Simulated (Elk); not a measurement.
**Tb: Fourier components of the all-electron density**

```xyz
1
Lattice="-2.0100 2.0100 2.0100 2.0100 -2.0100 2.0100 2.0100 2.0100 -2.0100" Properties=species:S:1:pos:R:3 pbc="T T T"
Tb    0.0000    0.0000    0.0000
```

Conventional cell: a = 4.020 Å, b = 4.020 Å, c = 4.020 Å, α = 90.00°, β = 90.00°, γ = 90.00°. Tb (atom 1) is surrounded by 8 Tb at 3.48 Å.

The geometry is COD entry 1522529, unchecked; take it as a test cell.

Where the f shell is localised, expect the real compound to differ from this run without U.

Runs of this kind can end on a higher state of the open shell or of the magnetic order, so this needn't be the ground state of the method.

No spin–orbit coupling, which matters for the heavy atoms here.

Theory: DFT, PBE, all-electron APW+lo, Dirac cores, scalar-relativistic bands in Elk 11.2.3 with local patches.

Settings: a Γ-centred 10×10×10 k mesh, Fermi–Dirac smearing of 0.0272 eV, R·Kmax = 8 on the mean sphere radius, lmax = 10, spin-polarised from start moments Tb up, ending with a cell moment of 5.81 μB; no run of a second program bears this one out, and levels, gaps and moments can depend on Elk's basis and start.

|F| is in electrons for the cell listed above (1 atom), for atoms at rest (no thermal factor, no anomalous dispersion); h k l refer to that cell's reciprocal vectors, one member of each set of equal d and |F|.

Task: List the first reflections with d and |F|.

Result: 
```json
{"h k l": "1 0 -1", "count": "12", "d (Å)": "2.8426", "sin θ/λ (1/Å)": "0.176", "F modulus (e)": "55.27"}
{"h k l": "1 -1 -1", "count": "6", "d (Å)": "2.0100", "sin θ/λ (1/Å)": "0.249", "F modulus (e)": "50.42"}
{"h k l": "0 2 -1", "count": "24", "d (Å)": "1.6412", "sin θ/λ (1/Å)": "0.305", "F modulus (e)": "46.68"}
{"h k l": "2 0 0", "count": "12", "d (Å)": "1.4213", "sin θ/λ (1/Å)": "0.352", "F modulus (e)": "43.76"}
{"h k l": "2 -1 1", "count": "24", "d (Å)": "1.2712", "sin θ/λ (1/Å)": "0.393", "F modulus (e)": "41.44"}
{"h k l": "1 -3 1", "count": "8", "d (Å)": "1.1605", "sin θ/λ (1/Å)": "0.431", "F modulus (e)": "39.49"}
{"h k l": "0 1 -3", "count": "48", "d (Å)": "1.0744", "sin θ/λ (1/Å)": "0.465", "F modulus (e)": "37.80"}
{"h k l": "2 -2 2", "count": "6", "d (Å)": "1.0050", "sin θ/λ (1/Å)": "0.498", "F modulus (e)": "36.34"}
{"h k l": "1 3 -2", "count": "24", "d (Å)": "0.9475", "sin θ/λ (1/Å)": "0.528", "F modulus (e)": "35.04"}
{"h k l": "3 -3 0", "count": "12", "d (Å)": "0.9475", "sin θ/λ (1/Å)": "0.528", "F modulus (e)": "35.02"}
{"h k l": "3 -1 -3", "count": "24", "d (Å)": "0.8989", "sin θ/λ (1/Å)": "0.556", "F modulus (e)": "33.87"}
{"h k l": "1 2 1", "count": "24", "d (Å)": "0.8571", "sin θ/λ (1/Å)": "0.583", "F modulus (e)": "32.86"}
{"h k l": "2 0 -4", "count": "24", "d (Å)": "0.8206", "sin θ/λ (1/Å)": "0.609", "F modulus (e)": "31.88"}
{"h k l": "0 1 -4", "count": "72", "d (Å)": "0.7884", "sin θ/λ (1/Å)": "0.634", "F modulus (e)": "30.97"}
{"h k l": "3 2 -4", "count": "48", "d (Å)": "0.7339", "sin θ/λ (1/Å)": "0.681", "F modulus (e)": "29.39"}
{"h k l": "4 0 0", "count": "12", "d (Å)": "0.7106", "sin θ/λ (1/Å)": "0.704", "F modulus (e)": "28.65"}
{"h k l": "4 -4 1", "count": "24", "d (Å)": "0.6894", "sin θ/λ (1/Å)": "0.725", "F modulus (e)": "27.99"}
{"h k l": "2 -5 1", "count": "24", "d (Å)": "0.6894", "sin θ/λ (1/Å)": "0.725", "F modulus (e)": "28.07"}
{"h k l": "1 3 1", "count": "24", "d (Å)": "0.6700", "sin θ/λ (1/Å)": "0.746", "F modulus (e)": "27.41"}
{"h k l": "3 -3 3", "count": "6", "d (Å)": "0.6700", "sin θ/λ (1/Å)": "0.746", "F modulus (e)": "27.38"}
{"h k l": "0 3 2", "count": "48", "d (Å)": "0.6521", "sin θ/λ (1/Å)": "0.767", "F modulus (e)": "26.81"}
{"h k l": "3 -4 -2", "count": "24", "d (Å)": "0.6521", "sin θ/λ (1/Å)": "0.767", "F modulus (e)": "26.79"}
{"h k l": "4 2 -2", "count": "24", "d (Å)": "0.6356", "sin θ/λ (1/Å)": "0.787", "F modulus (e)": "26.22"}
{"h k l": "5 -1 0", "count": "48", "d (Å)": "0.6203", "sin θ/λ (1/Å)": "0.806", "F modulus (e)": "25.69"}
{"h k l": "3 -5 3", "count": "24", "d (Å)": "0.6060", "sin θ/λ (1/Å)": "0.825", "F modulus (e)": "25.22"}
{"h k l": "5 -2 1", "count": "48", "d (Å)": "0.5927", "sin θ/λ (1/Å)": "0.844", "F modulus (e)": "24.73"}
{"h k l": "2 -6 2", "count": "8", "d (Å)": "0.5802", "sin θ/λ (1/Å)": "0.862", "F modulus (e)": "24.39"}
{"h k l": "1 3 2", "count": "48", "d (Å)": "0.5685", "sin θ/λ (1/Å)": "0.879", "F modulus (e)": "23.94"}
{"h k l": "4 3 -3", "count": "24", "d (Å)": "0.5685", "sin θ/λ (1/Å)": "0.879", "F modulus (e)": "23.88"}
{"h k l": "5 0 0", "count": "12", "d (Å)": "0.5685", "sin θ/λ (1/Å)": "0.879", "F modulus (e)": "23.84"}
```

Task: What is F(000)?

Result: The number of electrons in the cell, 65.

Timing: the Elk run behind this took 2 min of wall time on one thread (processor not recorded).
